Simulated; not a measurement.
Space group Pm-3m (No. 221). a = 2.988 Å, b = 2.988 Å, c = 2.988 Å, α = 90.00°, β = 90.00°, γ = 90.00°
```csv
atom,site,symmetry,x,y,z
Mn,1a,m-3m,0.0000,0.0000,0.0000
Rh,1b,m-3m,0.5000,0.5000,0.5000
```

Equation of state of this MnRh structure (not necessarily the ground state), with shape and atoms relaxed at each volume where symmetry leaves them free. It has no gap at any of these volumes. Computed with an electronic-structure code, DFT PBEsol, scalar-relativistic, plane waves, PAW.

Settings: cutoff 420 eV, Γ-centred mesh 14×14×14 on the computed 2-atom cell, Gaussian smearing of 0.10 eV; collinear spin.

```tsv
V (Å³/atom)	E − E(largest V) (meV/atom)	P (GPa)
12.534	6.87	14.88
12.934	-19.71	6.71
13.334	-27.73	-0.02
13.734	-20.45	-5.69
14.134	0.00	-10.55
```

Fit a third-order Birch–Murnaghan equation to E(V).

V0 = 13.33 Å³/atom, B0 = 206 GPa, B0' = 4.8.

Only parallel moments were tried here.

Wall times with 2 atoms in the input, where recorded: PBEsol single point (4 runs), 11 to 13 s each; PBEsol cell relaxation, 27 s. They ran on one thread of Arm Neoverse V2. This isn't a like-for-like benchmark. The hosts were shared with other jobs. The program was a development build.
